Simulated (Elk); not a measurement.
GdAg: levels along high-symmetry lines

```
Gd Ag
1.0
     3.65400    0.00000    0.00000
     0.00000    3.65400    0.00000
     0.00000    0.00000    3.65400
Gd Ag
1 1
Direct
  0.00000 0.00000 0.00000
  0.50000 0.50000 0.50000
```

Atoms are numbered in the order listed.

The cell is the one relaxed in the Materials Project (mp-542779), not relaxed further here; entries there can be hypothetical.

Semilocal functionals without a Hubbard term describe localised f shells poorly; where the shell is localised, the real material differs.

Runs of this kind can end on a higher state of the open shell or of the magnetic order, so this needn't be the ground state of the method.

No spin–orbit coupling, which matters for the heavy atoms here.

Computed with Elk 11.2.3 with local patches, DFT, PBE, all-electron APW+lo, Dirac cores, scalar-relativistic bands.

Sampling and basis: a Γ-centred 8×8×8 k mesh, Fermi–Dirac smearing of 0.0544 eV, R·Kmax = 8 on the mean sphere radius, lmax = 10, spin-polarised from start moments Gd1 up, ending with a cell moment of 7.03 μB; no run of a second program bears this one out, and levels, gaps and moments can depend on Elk's basis and start.

Points in fractions of the reciprocal vectors of this cell: Γ (0, 0, 0), X (0, 0.5, 0), M (0.5, 0.5, 0), R (0.5, 0.5, 0.5). The path joins them by straight lines in the order Γ–X–M–Γ–R–X–R–M; legs that retrace an earlier one aren't tabulated. Energies are in eV from the Fermi level.

(1) Metal or insulator at this level of theory?

(2) Tabulate bands 13 to 19 of the spin-down channel, counted from the lowest band of the run, along the path.

Results:

(1) No gap opens: metallic or semimetallic.

(2) 
```tsv
k (1/Å)	point	band 13	band 14	band 15	band 16	band 17	band 18	band 19
0.00	Γ	-4.70	-4.70	0.26	0.26	0.26	0.31	0.32
0.14		-4.71	-4.69	0.26	0.26	0.26	0.30	0.32
0.29		-4.72	-4.68	0.26	0.26	0.28	0.28	0.33
0.43		-4.74	-4.67	0.16	0.27	0.30	0.30	0.36
0.57		-4.66	-4.26	-0.38	0.27	0.32	0.32	0.38
0.72		-4.65	-3.42	-1.34	0.28	0.32	0.33	0.34
0.86	X	-4.64	-2.69	-2.13	0.28	0.32	0.34	0.34
1.00		-4.67	-2.50	-2.16	0.27	0.31	0.33	0.34
1.15		-4.74	-2.23	-2.01	0.25	0.30	0.31	0.36
1.29		-4.61	-2.29	-1.32	0.22	0.29	0.31	0.37
1.43		-4.45	-2.29	-0.57	0.16	0.29	0.30	0.35
1.58		-4.33	-2.24	-0.06	0.08	0.30	0.30	0.34
1.72	M	-4.29	-2.20	0.04	0.05	0.30	0.31	0.33
1.86		-4.32	-2.25	-0.02	0.07	0.30	0.30	0.34
2.01		-4.44	-2.48	-0.22	0.12	0.29	0.31	0.35
2.15		-4.62	-3.02	-0.22	0.18	0.29	0.32	0.36
2.29		-4.73	-3.74	0.01	0.22	0.29	0.32	0.35
2.43		-4.69	-4.40	0.18	0.25	0.30	0.31	0.33
2.58		-4.69	-4.67	0.25	0.26	0.29	0.29	0.32
2.72		-4.71	-4.68	0.26	0.27	0.27	0.30	0.31
2.86		-4.70	-4.70	0.26	0.26	0.26	0.31	0.31
2.94	Γ	-4.70	-4.70	0.26	0.26	0.26	0.31	0.32
3.01		-4.70	-4.70	0.26	0.26	0.26	0.31	0.31
3.15		-4.72	-4.68	0.26	0.27	0.27	0.30	0.32
3.29		-4.75	-4.63	0.26	0.27	0.28	0.28	0.32
3.43		-4.80	-4.44	0.25	0.26	0.27	0.29	0.33
3.57		-4.84	-3.93	0.23	0.23	0.24	0.31	0.32
3.72		-4.81	-3.33	0.16	0.17	0.24	0.31	0.32
3.86		-4.67	-2.77	-0.03	-0.02	0.26	0.31	0.31
4.00		-4.53	-2.27	-0.39	-0.39	0.26	0.31	0.31
4.14		-4.40	-1.81	-0.79	-0.79	0.17	0.31	0.31
4.28		-4.30	-1.40	-1.08	-1.08	0.01	0.32	0.32
4.42	R	-4.27	-1.19	-1.19	-1.19	-0.12	0.32	0.32
4.57		-4.29	-1.39	-1.09	-1.07	0.01	0.32	0.32
4.71		-4.35	-1.74	-0.87	-0.77	0.18	0.32	0.32
4.85		-4.43	-2.03	-0.70	-0.36	0.28	0.32	0.32
5.00		-4.54	-2.20	-0.77	0.01	0.30	0.32	0.33
5.14		-4.64	-2.27	-1.18	0.18	0.30	0.31	0.34
5.28		-4.72	-2.25	-1.76	0.24	0.31	0.32	0.34
5.43		-4.69	-2.30	-2.19	0.27	0.31	0.33	0.34
5.57		-4.65	-2.64	-2.14	0.28	0.31	0.33	0.34
5.64	X	-4.64	-2.69	-2.13	0.28	0.32	0.34	0.34
6.86	R	-4.27	-1.19	-1.19	-1.19	-0.12	0.32	0.32
6.99		-4.27	-1.35	-1.10	-1.10	-0.01	0.31	0.32
7.12		-4.27	-1.64	-0.87	-0.87	0.16	0.31	0.32
7.25		-4.28	-1.89	-0.53	-0.53	0.26	0.31	0.31
7.39		-4.28	-2.05	-0.21	-0.20	0.30	0.31	0.31
7.52		-4.28	-2.15	-0.02	-0.02	0.30	0.31	0.32
7.65		-4.28	-2.20	0.04	0.04	0.30	0.31	0.33
7.72	M	-4.29	-2.20	0.04	0.05	0.30	0.31	0.33
```

The Elk run behind this (2 atoms in its input) took 3.2 min (wall time) on one thread of Arm Neoverse V1. The command was `OMP_NUM_THREADS=1 elk`. The host was shared, so the time is rough.
